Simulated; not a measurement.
# ZrO2: the cost of one run

Computed with an electronic-structure code (DFT PBEsol, scalar-relativistic, plane waves, PAW, unless a step's input says otherwise).

7 further runs of the same task are left out: 7 set aside as unsound or not needed. Runs told in other sessions of the task aren't counted.

## (1) The system as given

It takes space group P4_2/nmc (No. 137, tetragonal). Conventional cell: a = 3.585 Å, b = 3.585 Å, c = 5.179 Å, α = 90.00°, β = 90.00°, γ = 90.00°. Around Zr (site symmetry -4m2) lie 8 O at 2.07 to 2.37 Å. O (site symmetry 2mm) is surrounded by 4 Zr at 2.07 to 2.37 Å.

Coordinates:

```
CELL_PARAMETERS angstrom
3.58466 0.00000 0.00000
0.00000 3.58466 0.00000
0.00000 0.00000 5.17904
ATOMIC_POSITIONS crystal
Zr 0.00000 0.00000 0.00000
Zr 0.50000 0.50000 0.50000
O 0.00000 0.50000 0.20117
O 0.00000 0.50000 0.70117
O 0.50000 0.00000 0.29883
O 0.50000 0.00000 0.79883
```

This cell was relaxed beforehand with the same method: volume 11.09 Å³/atom, gap on the mesh 4.02 eV.

## (2) The scan

Atoms count from 1 in the order of the input.

One atom moved over a plane, all else fixed.

First coordinate, shift of Zr1 along [1 1 0]: 11 values from −0.680 Å. Second coordinate, shift of Zr1 along [0 0 1]: 11 values from −0.680 Å.

Nothing else is relaxed (all other atoms fixed). Energies count from the relaxed crystal. Points are written as (first, second).

## (3) The run at (−0.272 Å, −0.680 Å)

The input, input.yaml:

```yaml
crystal:
  lattice:
    - [3.584658435, 0.0, 0.0]
    - [0.0, 3.584658435, 0.0]
    - [0.0, 0.0, 5.1790366077]
  atoms:
    - { symbol: Zr, position: [-0.0536544968, -0.0536544968, -0.1312985506] }
    - { symbol: Zr, position: [0.5, 0.5, 0.5] }
    - { symbol: O, position: [0.0, 0.5, 0.2011708807] }
    - { symbol: O, position: [0.0, 0.5, 0.7011708807] }
    - { symbol: O, position: [0.5, 0.0, 0.2988291193] }
    - { symbol: O, position: [0.5, 0.0, 0.7988291193] }
basis:
  ecutwfc: 420
kpoints:
  mp_grid: { grid: [6, 6, 6] }
hamiltonian:
  xc: pbesol
  pseudopotentials: { kind: paw, paw: { folder: soft_1 } }
scf:
  occupations: { method: gaussian, width: 0.05 }
output:
  forces: true
  stress: true
  eigenvalues: true
```

Launch:

```sh
$ dft run input.yaml --threads 2 --pin off --max-ram 4096MiB --backend cpu --events-out ev --progress --plain --runs-dir out
```

What time and memory should one allow on 2 threads of Arm Neoverse N1, shared host?

About 18 s, with a peak of 0.41 GiB.
